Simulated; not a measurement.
Orbital-resolved density of states of ScPt

```
CELL_PARAMETERS angstrom
3.27000 0.00000 0.00000
0.00000 3.27000 0.00000
0.00000 0.00000 3.27000
ATOMIC_POSITIONS crystal
Sc 0.50000 0.50000 0.50000
Pt 0.00000 0.00000 0.00000
```

Atoms are numbered in the order listed.

The cell is COD entry 1537628, as deposited and not checked against the literature; nothing was relaxed.

Spin polarisation is left out, and whether a magnetic state lies lower isn't shown here.

No spin–orbit coupling, which matters for the heavy atoms here.

These are results of an electronic-structure code, DFT, PBE, all-electron LAPW, scalar-relativistic, not measurements.

The runs use a Γ-centred 11×11×11 k mesh, Fermi–Dirac smearing of 0.08 eV, basis error target 0.25 meV/atom, no spin polarisation.

States per eV for one atom of each kind, in 0.4 eV bins named by their centres, from the Fermi level, projected on a minimal set of Löwdin-orthogonalised atomic shells; orbitals are real harmonics on the Cartesian axes, equal curves share a column, and empty bins are left out, as is all above 3.4 eV, near the top of the computed bands.

Sc1 3d:

```
# E all dz2=dx2-y2 dxz=dyz=dxy
-6.7 0.01 0.00 0.00
-6.3 0.02 0.00 0.01
-5.9 0.04 0.00 0.01
-5.5 0.25 0.00 0.08
-5.1 0.27 0.06 0.05
-4.7 0.42 0.14 0.05
-4.3 0.38 0.10 0.06
-3.9 0.56 0.09 0.13
-3.5 0.40 0.03 0.11
-3.1 0.36 0.03 0.10
-2.7 0.25 0.03 0.06
-2.3 0.17 0.03 0.04
-1.9 0.21 0.03 0.05
-1.5 0.26 0.01 0.08
-1.1 0.05 0.00 0.02
-0.7 0.34 0.03 0.09
-0.3 0.55 0.05 0.15
0.1 0.74 0.12 0.16
0.5 1.19 0.28 0.21
0.9 2.06 0.61 0.28
1.3 2.67 0.78 0.37
1.7 2.10 0.50 0.37
2.1 1.84 0.30 0.41
2.5 1.13 0.19 0.25
2.9 2.51 0.33 0.61
```

Pt2 5d:

```
# E all dz2=dx2-y2 dxz=dyz=dxy
-6.7 0.01 0.00 0.00
-6.3 0.04 0.01 0.00
-5.9 0.11 0.04 0.01
-5.5 0.53 0.23 0.02
-5.1 1.03 0.24 0.18
-4.7 2.60 0.62 0.45
-4.3 2.65 0.61 0.47
-3.9 3.98 0.50 0.99
-3.5 3.61 0.44 0.91
-3.1 3.49 0.31 0.96
-2.7 2.01 0.35 0.43
-2.3 0.63 0.25 0.04
-1.9 0.57 0.26 0.02
-1.5 0.32 0.15 0.01
-1.1 0.08 0.04 0.00
-0.7 0.36 0.17 0.01
-0.3 0.35 0.16 0.01
0.1 0.29 0.13 0.01
0.5 0.30 0.13 0.01
0.9 0.37 0.16 0.02
1.3 0.36 0.15 0.02
1.7 0.17 0.02 0.04
2.1 0.13 0.00 0.04
2.5 0.10 0.00 0.03
2.9 0.22 0.00 0.07
```

Sc1 4s:

```
# E all
-7.9 0.03
-7.5 0.06
-7.1 0.09
-6.7 0.11
-6.3 0.13
-5.9 0.14
-5.5 0.14
-5.1 0.12
-4.7 0.18
-4.3 0.10
-3.9 0.10
-3.5 0.03
-3.1 0.07
-2.7 0.10
-2.3 0.12
-1.9 0.12
-1.5 0.06
-1.1 0.01
-0.7 0.08
-0.3 0.14
0.1 0.14
0.5 0.11
0.9 0.05
1.3 0.03
1.7 0.04
2.1 0.04
2.5 0.03
2.9 0.05
```

Pt2 6s:

```
# E all
-7.9 0.02
-7.5 0.06
-7.1 0.09
-6.7 0.12
-6.3 0.17
-5.9 0.28
-5.5 0.55
-5.1 0.23
-4.7 0.11
-4.3 0.07
-3.9 0.09
-3.5 0.12
-3.1 0.10
-2.7 0.11
-2.3 0.08
-1.9 0.09
-1.5 0.11
-1.1 0.03
-0.7 0.12
-0.3 0.08
0.1 0.06
0.5 0.05
0.9 0.04
1.3 0.08
1.7 0.03
2.1 0.02
2.5 0.02
2.9 0.03
```

Timing: the run behind this (2 atoms in its input) took 28 s (wall time) on one thread (processor not recorded). The program was a development build.
